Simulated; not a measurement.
## Deforming EuTe

```
CELL_PARAMETERS angstrom
0.00000 3.29200 3.29200
3.29200 0.00000 3.29200
3.29200 3.29200 0.00000
ATOMIC_POSITIONS crystal
Eu 0.00000 0.00000 0.00000
Te 0.50000 0.50000 0.50000
```

Atom numbers follow the list: Eu1, Te2.

Conventional cell: a = 6.584 Å, b = 6.584 Å, c = 6.584 Å, α = 90.00°, β = 90.00°, γ = 90.00°. Eu (atom 1) has 6 Te at 3.29 Å as nearest neighbours. Te (atom 2) has 6 Eu at 3.29 Å as nearest neighbours.

The cell is COD entry 9008635, as deposited and not checked against the literature; nothing was relaxed.

Where the f shell is localised, expect the real compound to differ from this run without U.

Other magnetic orders may lie lower; this is the state that the run reached.

Spin–orbit coupling is left out, though it moves levels of the heavy atoms by tenths of an eV or more.

Theory: DFT, PBE, PAW with the program's default frozen-core files, scalar-relativistic.

Sampling and basis: a Γ-centred 11×11×11 k mesh, Fermi–Dirac smearing of 0.05 eV, cutoff 420 eV, spin-polarised from start moments Eu1 7 μB.

The unchanged cell is at -0.69 GPa, so energy changes include a term −P ΔV where the volume moves.

In a metal, stresses and small energies carry noise from the k mesh.

x, y and z are the Cartesian axes of the cell as listed; fractional coordinates follow a strain, and an engineering shear is twice the off-diagonal strain component.

Question: With this change (x and y strained by -1.5 %, z held), what becomes of the energy and stress and moment?

Answer: Energy change 0.0 meV/atom; stress change (xx, yy, zz, yz, xz, xy) 1.42, 1.42, 0.15, 0.00, 0.00, 0.00 GPa, compression positive; moment 7.00 → 6.99 μB.

With equal xy, yz and zx engineering shear strains of +4 %: energy change +8.3 meV/atom; stress change (xx, yy, zz, yz, xz, xy) 0.00, 0.00, 0.00, -0.66, -0.66, -0.66 GPa, compression positive; moment 7.00 → 7.00 μB.

Question: With this change (atom 1 (Eu) moved by (0.1414, 0.1414, 0.0000) Å), what becomes of the energy and stress and forces and moment?

Answer: Energy change +27.9 meV/atom; stress change (xx, yy, zz, yz, xz, xy) 0.78, 0.78, -0.09, 0.00, 0.00, -0.20 GPa, compression positive; change of the force on Eu1 (-0.399, -0.399, 0.000) eV/Å; moment 7.00 → 7.00 μB.

Question: What force constant does this one finite step give for Eu1 along its displacement (all its periodic images move with it)?

Answer: k = −ΔF·u/|u|² = 2.82 eV/Å², so the force pulls the atom back.

Time and hardware: 4 timed runs behind this (inputs of 2 atoms) took 31 s to 2.5 min of wall time each, on one thread (processor not recorded). The program was a development build.
